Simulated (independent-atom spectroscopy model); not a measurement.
## Microprobe k-ratios of ZnAg₂GeO₄

Material: ZnAg₂GeO₄, density 6.312 g/cm³ (from a cell in the Crystallography Open Database). k-ratios are calculated against notional pure-element standards by Monte Carlo with 8000 tracks; absorption is included, secondary fluorescence is not, and H to Be give no line. Absorption of lines under 1 keV comes from tables that are poor there, so their k-ratios are uncertain by tens of per cent; lines near an edge of the matrix are ill-defined too.

Beam 20 keV at normal incidence, take-off angle 40°.

```
 line  mass share (%)  k-ratio  k / mass fraction  escaping fraction  mean depth (nm)
Zn Kα            15.7    0.155               0.99               0.97              330
Ag Lα            51.7    0.467               0.90               0.79              430
Ge Lα            17.4   0.0730               0.42               0.26              460
 O Kα            15.3   0.0316               0.21               0.09              480
```

Run: 0.63 s of CPU time on 1 thread of Intel(R) Xeon(R) Processor @ 2.60GHz (shared host), peak memory 0.87 GiB. The time includes the standards where they had not yet been cached.
